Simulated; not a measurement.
Runs of the program on HgS. The structure is cubic, space group F-43m (No. 216). Conventional cell: a = 5.852 Å, b = 5.852 Å, c = 5.852 Å, α = 90.00°, β = 90.00°, γ = 90.00°. Hg (site symmetry -43m) is surrounded by 4 S at 2.53 Å. Around S (site symmetry -43m) lie 4 Hg at 2.53 Å. Measurements of this composition are mostly on another form, of space group No. 152.

```tsv
task	level	potentials or basis	spin	cell	k mesh	cutoff (eV)	smearing	gap on the mesh (eV)	pressure (GPa)	relaxed volume (Å³/atom)
band structure	LDA	all-electron LAPW, relativistic spinors	SOC, no magnetisation	as given	6 × 6 × 6	249	fermi-dirac 0.05 eV	0.11	(b)	-
relaxation of cell and atoms	PBE	all-electron LAPW, scalar-relativistic	off	relaxed	8 × 8 × 8	-	fermi-dirac 0.05 eV	-	0.0	26.89
relaxation of cell and atoms	LDA	all-electron LAPW, scalar-relativistic	off	relaxed	8 × 8 × 8	-	fermi-dirac 0.05 eV	-	0.0	(a)
band structure	PBE	all-electron LAPW, relativistic spinors	SOC, no magnetisation	as given	6 × 6 × 6	249	fermi-dirac 0.05 eV	0.11	3.6	-
single point	PBE	all-electron LAPW, scalar-relativistic	off	as given	8 × 8 × 8	249	gaussian 0.017 eV	none	4.3	-
```

Alike in all rows: basis error allowed 0.001 eV/atom.

Q: Estimate the missing entries.

A: (a) 24.55; (b) -2.0.

A k mesh can miss the band edges, and rows without SOC leave out spin-orbit coupling on Hg.

A gap of «none» marks a metal or a gap under the smearing width.

Wall times with 2 atoms in the input: PBE single point, 13 s; LDA cell relaxation, 30 s; PBE cell relaxation, 31 s; PBE band structure with spin-orbit coupling, 95 s; LDA band structure with spin-orbit coupling, 97 s. They ran on one thread of Arm Neoverse V2. Each time covers all that its run computed. The hosts were shared, so the times are rough. The program was a development build.
